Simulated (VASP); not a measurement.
## LiO2: single point with PBEsol

LiO2:

```
Li O
1.0
     0.00000    2.27571    2.27571
     2.27571    0.00000    2.27571
     2.27571    2.27571    0.00000
Li O
1 2
Direct
  0.00000 0.00000 0.00000
  0.25000 0.25000 0.25000
  0.75000 0.75000 0.75000
```

* Program: VASP 6.6.1
* Task: single point
* Functional: PBEsol
* Potentials or basis: VASP PAW PBE potentials, release 64 (Li_sv, O)
* Cutoff: 520 eV
* k mesh: 16 × 16 × 16
* Occupations: gaussian, width 0.1 eV
* Spin: no spin polarisation

```json
{
 "Band gap on the k mesh": "none (metal or under the smearing width)"
}
```

Levels at points of the mesh, in eV from the Fermi level:
| k point | band 5 | band 6 | band 7 | band 8 | band 9 | band 10 |
| --- | --- | --- | --- | --- | --- | --- |
| (0.00, 0.00, 0.00) | -2.82 | -2.82 | 0.18 | 0.18 | 0.18 | 11.81 |
| (0.50, 0.00, 0.00) | -1.94 | -1.94 | -1.81 | -1.69 | -1.69 | 13.67 |
| (0.50, 0.50, 0.00) | -4.39 | -4.39 | 0.91 | 0.91 | 1.45 | 12.84 |

Run time: 16 s on 1 thread of Intel(R) Xeon(R) Platinum 8488C (Sapphire Rapids) (shared host), peak memory 0.16 GiB.

Caveat: an odd number of electrons without spin polarisation forces a metal; a magnetic or distorted state may lie lower.
